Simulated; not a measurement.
The cell is COD entry 1010042, as deposited and not checked against the literature; nothing was relaxed. It is an old determination, and later ones may differ.

An input for AgF and the output that it gave: DFT, PBE, PAW with the program's default frozen-core files, scalar-relativistic.

```yaml
crystal:
  lattice:
    - [0.0, 2.46, 2.46]
    - [2.46, 0.0, 2.46]
    - [2.46, 2.46, 0.0]
  atoms:
    - { symbol: Ag, position: [0.0, 0.0, 0.0] }
    - { symbol: F, position: [0.5, 0.5, 0.5] }
kpoints:
  mp_grid: { grid: [11, 11, 11] }
  band_path:
    path:
      - [0.0, 0.0, 0.0]
      - [0.5, 0.0, 0.5]
      - [0.625, 0.25, 0.625]
      - [0.375, 0.375, 0.75]
      - [0.0, 0.0, 0.0]
      - [0.5, 0.5, 0.5]
      - [0.5, 0.25, 0.75]
      - [0.5, 0.0, 0.5]
    npoints: 8
scf:
  occupations: { method: fermi_dirac, width: 0.02 }
hamiltonian:
  xc: pbe
  pseudopotentials: { kind: paw }
output:
  forces: true
  stress: true
  eigenvalues: true
  efg: { contact_densities: true }
  populations: true
  bader: true
  dos: { projected: true, de: 0.2, e_range: [-14, 8] }
```

What the program printed:

```
Ag: output.efg is read without spin–orbit coupling, which moves field gradients at and beside such atoms by some per cent and up to a factor of two; PAW files take it under magnetization.noncollinear and magnetization.spin_orbit
Engine: dft
Pseudopotentials: kind: paw
Pseudopotential: Ag, paw, valence charge 19, recommended cutoff 420 eV (normal)
Pseudopotential: F, paw, valence charge 7, recommended cutoff 420 eV (normal)
Functional definition: PBE
  parameter kappa = 0.804
  parameter beta = 0.06672455060314922
  exchange = pbe_x(kappa = kappa, mu = beta*pi^2/3)
  correlation = pbe_c(beta = beta)
Crystal: 2 atoms, lattice volume = 29.774 Å³
Basis set: ecut = 420 eV, 561 PW (Γ), exchange–correlation on 48×48×48 points (8 copies of the dense FFT grid, shifted against one another)
Bands: 17, of which v1, the nominal top of the filled ones, is band 13 counted from 1 (12 counted from 0)
Symmetry: 48 space group operations
Space group: Fm-3m (ITA 225), of the structure as read, at distance tolerance 3.1e-5 Å
k-points: 56 of 1331
Non-local potential: Ag, projectors of the file, l = 0: 3, l = 1: 2, l = 2: 2, l = 3: 1
Non-local potential: F, projectors of the file, l = 0: 2, l = 1: 2, l = 2: 1
PAW form: soft (Blöchl's): semilocal exchange-correlation on the pseudo side does not see the compensation charge
PAW one-centre angular grid: Ag, 590 points (default); XC on 64 Gauss nodes
PAW one-centre angular grid: F, 110 points (default); XC on 64 Gauss nodes
Initial density: superposition of atomic densities (neutral atoms: chi_scale 0, normalization atom), corrected by the library's trained network
Initial wavefunctions: pseudopotential atomic-orbital guess
Functional: x = pbe(κ = 0.804, μ = 0.2195149727645171), c = pbe(β = 0.06672455060314922)
SCF iter   1: F=—  HF=-8397.979217 eV  |F-HF|=—  |Δ(HF+E_count)|=         —  Δρ=3.10e-3  dr2=2.76e-3  ethr=1.77e-3  ⟨swp⟩=5.0  Hψ=4296  notcnv=0
preconditioner: auto → none  [insulator: Δε(μ)=0.062 eV  Ē_g=13.964 eV  σ=0.020 eV  W_gap=0.63  n_scr=14 (ndim 8)  ℏωp=28.9 eV  f_vac=0.036  D(μ)=0.79/eV (n_scr^D=0)  ε∞_Penn≈5.3]
SCF iter   2: F=—  HF=-8397.979824 eV  |F-HF|=—  |Δ(HF+E_count)|=   6.07e-4  Δρ=3.35e-3  dr2=2.13e-3  ethr=1.06e-5  ⟨swp⟩=2.0  Hψ=2128  notcnv=0
SCF iter   3: F=—  HF=-8397.979335 eV  |F-HF|=—  |Δ(HF+E_count)|=   4.89e-4  Δρ=5.85e-4  dr2=3.49e-5  ethr=8.19e-6  ⟨swp⟩=2.0  Hψ=1563  notcnv=0
SCF iter   4: F=—  HF=-8397.979466 eV  |F-HF|=—  |Δ(HF+E_count)|=   1.31e-4  Δρ=7.98e-5  dr2=1.28e-6  ethr=1.34e-7  ⟨swp⟩=2.0  Hψ=1403  notcnv=0
SCF iter   5: F=—  HF=-8397.979466 eV  |F-HF|=—  |Δ(HF+E_count)|=   8.66e-8  Δρ=2.65e-5  dr2=1.48e-7  ethr=4.92e-9  ⟨swp⟩=2.1  Hψ=1455  notcnv=0
SCF iter   6: F=-8397.979467 eV  HF=-8397.979467 eV  |F-HF|=1.50e-8  |Δ(HF+E_count)|=   9.08e-8  Δρ=6.07e-6  dr2=6.28e-9  ethr=3.85e-10  ⟨swp⟩=5.0  Hψ=3857  notcnv=0
SCF 1 converged in 6 iterations: F = -8397.979467 eV  dr2 = 6.28e-9
  greatest PAW one-centre occupation: 1.000 electrons in one spin orbital (limit 2), on the Ag atom at site 0 (counted from 0), in its partial waves of l = 0
NSCF: frozen V_eff on 57 k-points
SCF converged after 6 iterations
Free energy (F): -8397.979467 eV
Harris-Foulkes:  -8397.979467 eV  (|F-HF|=1.50e-8)
Internal energy: -8397.978363 eV  (E = F + TS)
E sigma→0 (E₀):  -8397.978915 eV
Entropy (-TS):   -0.001104 eV (-0.552 meV/atom)
Fermi energy:    9.310643 eV
--- Per-component energies (eV) ---
  E_band       = -334.452386
  E_kinetic    = 734.567699
  E_local      = -3084.315407  (includes V_loc(G=0)·N_el)
  E_nonlocal   = 158.323960
  E_hartree    = 1337.203883
  E_xc         = -262.418251
  E_vxc        = -334.047566  (∫ρ·V_xc dr)
  E_paw        = -4106.304998  (= ΣΔE_a)
  E_vpaw       = -483.387506  (= ΣTr[D̂ρ^β])
  E_aug_tail   = 0.002286  (compensation charges beyond the density's cutoff)
  E_ewald      = -3175.037534
  E_smearing   = -0.001104  (= −TS)
  E_closure    = 0.000000  (closes the sum)
  Σ components = -8397.979467   (vs F -8397.979467, Δ=0.00e0)
--- Forces (eV/Å), atoms counted from 1 ---
  atom   1  Ag    -0.00000000    -0.00000000    -0.00000000
  atom   2  F      0.00000000    -0.00000000    -0.00000000
  max |Σ_I F_I| component: 2.93e-29 eV/Å
--- Stress (GPa, compression-positive) ---
        4.248298       0.000000       0.000000
        0.000000       4.248298      -0.000000
        0.000000       0.000000       4.248298
  P = ⅓ Tr σ = 4.2483 GPa (42.483 kbar)
--- PAW observables at the nuclei: V_zz in 10²¹ V/m², potentials from the cell's mean, atoms counted from 1 ---
  atom   1  Ag V_zz =    -0.000000   η = 0.0000   by run symmetry: forbidden
            electrostatic potential = -7477.405834 V   contact ρ = 948330.139969 e/Å³
  atom   2  F  V_zz =    +0.000000   η = 0.0000   by run symmetry: forbidden
            electrostatic potential = -741.414042 V   contact ρ = 3130.064026 e/Å³
--- Band table (eV; the first three rows and the last of 56) ---
  k-point 0: bands = ["-79.7631", "-43.3053", "-43.3053", "-43.3053", "-12.9506", "5.9469", "5.9469", "5.9469", "7.3954", "7.3954", "7.3954", "7.7620", "7.7620", "8.7919", "24.5802", "27.4412", "27.4412"]
  k-point 1: bands = ["-79.7630", "-43.3067", "-43.3055", "-43.3055", "-12.9371", "5.6565", "5.7912", "5.7912", "7.4453", "7.4453", "7.4574", "7.9340", "7.9340", "9.1657", "23.8904", "26.0433", "26.3727"]
  k-point 2: bands = ["-79.7628", "-43.3102", "-43.3061", "-43.3061", "-12.9007", "5.0822", "5.4668", "5.4668", "7.5670", "7.5670", "7.5912", "8.3194", "8.3194", "10.0481", "21.8380", "25.0686", "25.0686"]
  k-point 55: bands = ["-79.7620", "-43.3167", "-43.3159", "-43.3115", "-12.7736", "4.7278", "4.8906", "4.9759", "7.6583", "7.8461", "7.9346", "8.1998", "8.8802", "15.6009", "17.5784", "17.8526", "20.5526"]
--- Löwdin populations: 2 sites ---
  site symbol       q [e]
     0     Ag     18.3133
     1      F      7.6190
  spilling = 0.002604 (of n_electrons = 26.000000)
--- Bader charges: 2 sites ---
  site symbol  charge [e]  shift [e]
     0     Ag      0.7195     0.0006
     1      F     -0.7195     0.0006
  estimated error of the sums over rays = 3.0e-4 e
```

The run behind this (2 atoms in its input) took 11 s on one thread (processor not recorded). The program was a development build.
